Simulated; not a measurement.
Theory: DFT PBE, scalar-relativistic, plane waves, PAW. Settings: cutoff 420 eV, Γ-centred meshes no coarser than 0.19 Å⁻¹ for metals and 0.3 Å⁻¹ for insulators (2π included), Gaussian smearing.

These are static lattice energies at zero pressure. Larger cells and other orderings weren't all tried, so the list isn't exhaustive. The k mesh leaves about 4 meV/atom of noise in metals. No dispersion correction is applied, so the spacing between layers, chains or molecules is poorly fixed, and with it the volume and density (Te2Pt R-3m). Spin–orbit coupling is left out. No run is spin-polarised.

3 distinct structures were compared, and 2 of them are shown here.

Q: Which of these relaxed structures of Te₂Pt is the lowest in energy?
A.

```
Te Pt
1.0
     4.08819    0.00000    0.00000
    -2.04410    3.54048    0.00000
     0.00000    0.00000    5.39457
Te Pt
2 1
Cartesian
  0.0000 2.3603 1.3633
  2.0441 1.1802 4.0313
  0.0000 0.0000 0.0000
```

B.

```
Te Pt
1.0
     2.01517    1.16346    6.21073
    -2.01517    1.16346    6.21073
     0.00000   -2.32692    6.21073
Te Pt
2 1
Cartesian
  0.0000 0.0000 13.8128
  0.0000 0.0000 4.8194
  0.0000 0.0000 0.0000
```

A: A. The P-3m1 (No. 164) one; the other lies 20 meV/atom higher.

Run times: 5 of the runs behind this (PBE cell relaxation) took 30 s to 2.4 min of wall time each (median 57 s), on 1 to 4 threads of Intel Xeon 6975P-C (Granite Rapids), where recorded. Some hosts were shared, so the times are rough. The program was a development build.
